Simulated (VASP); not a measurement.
NaFeO2: density of states with PBE+U

Crystal: NaFeO2.

```
CELL_PARAMETERS angstrom
1.50900 0.87122 5.33705
-1.50900 0.87122 5.33705
0.00000 -1.74245 5.33705
ATOMIC_POSITIONS crystal
Fe 0.50000 0.50000 0.50000
Na 0.00000 0.00000 0.00000
O 0.23486 0.23486 0.23486
O 0.76514 0.76514 0.76514
```

The cell is a database's computed one.

| Quantity | Value |
| --- | --- |
| Program | VASP 6.6.1 |
| Task | density of states |
| Functional | PBE |
| Potentials or basis | VASP PAW PBE potentials, release 64 (Fe, Na_pv, O) |
| Cutoff | 520 eV |
| k mesh | 7 × 7 × 7 |
| Occupations | fermi-dirac, width 0.05 eV |
| Spin | collinear spin, ferromagnetic start |
| Starting moments | [3.0, 0.0, 0.0, 0.0] μB |
| Hubbard terms | Fe d U = 2 eV |
| k mesh for the DOS | 11 × 11 × 11 |
| Occupations for the DOS | tetrahedron |
| Further INCAR settings | ALGO = Normal; EDIFF = 1e-06 |

```yaml
Net_moment: 5.00 μB per cell
Site_moments: Fe +4.14; Na +0.01; O +0.34 μB
Valence_electrons_inside_the_program's_atomic_spheres: Fe 6.72; Na 6.08; O 5.01
```

Levels at points of the mesh, in eV from the valence-band top:
Spin up:
```
           k point  band 12  band 13  band 14  band 15  band 16  band 17  band 18  band 19
(0.00, 0.00, 0.00)    -1.75    -1.57    -1.57    -0.06    -0.06     3.49     7.25     9.53
```
Spin down:
| k point | band 7 | band 8 | band 9 | band 10 | band 11 | band 12 | band 13 | band 14 | band 15 | band 16 |
| --- | --- | --- | --- | --- | --- | --- | --- | --- | --- | --- |
| (0.00, 0.00, 0.00) | -3.33 | -3.33 | -1.17 | -0.94 | -0.94 | 0.94 | 0.94 | 1.56 | 3.03 | 3.03 |

States per cell in windows of 1 eV (zero at the valence-band top; states under -8 eV left out):
```csv
from (eV),up,down,Fe1_d_down,Fe1_d_up,O3_p_up,O4_p_up,O3_p_down,O4_p_down
-8.0,0.00,0.00,0.00,0.00,0.00,0.00,0.00,0.00
-7.0,2.25,0.00,0.00,1.41,0.21,0.21,0.00,0.00
-6.0,2.52,0.15,0.01,1.83,0.16,0.16,0.03,0.03
-5.0,0.52,1.68,0.16,0.32,0.05,0.05,0.38,0.38
-4.0,1.38,1.60,0.40,0.47,0.25,0.25,0.38,0.38
-3.0,1.82,1.62,0.21,0.26,0.51,0.51,0.45,0.45
-2.0,0.64,1.00,0.05,0.07,0.20,0.20,0.33,0.33
-1.0,1.88,0.00,0.00,0.55,0.50,0.50,0.00,0.00
0.0,0.00,0.40,0.33,0.00,0.00,0.00,0.01,0.01
1.0,0.00,3.11,2.70,0.00,0.00,0.00,0.10,0.10
2.0,0.00,1.98,1.35,0.00,0.00,0.00,0.21,0.21
3.0,0.01,0.02,0.01,0.00,0.00,0.00,0.00,0.00
4.0,0.06,0.02,0.00,0.00,0.00,0.00,0.00,0.00
5.0,0.12,0.07,0.00,0.00,0.01,0.01,0.01,0.01
6.0,0.24,0.16,0.00,0.00,0.02,0.02,0.02,0.02
7.0,0.46,0.35,0.01,0.01,0.03,0.03,0.03,0.03
```

Eigenvalues of the final occupation matrices:
| site | spin | trace | eigenvalues |
| --- | --- | --- | --- |
| site 1 d | 1 | 4.97 | 0.97 0.97 0.97 1.03 1.03 |
| site 1 d | 2 | 0.88 | 0.08 0.09 0.09 0.31 0.31 |

It took 4.7 min on 1 thread of Intel(R) Xeon(R) 6975P-C (Granite Rapids), with other jobs on the host, peak memory 0.43 GiB.

Caveat: a cell with one magnetic atom can't hold antiferromagnetic order, which such compounds often take. The state reached can hang on the start; a lower one may exist.
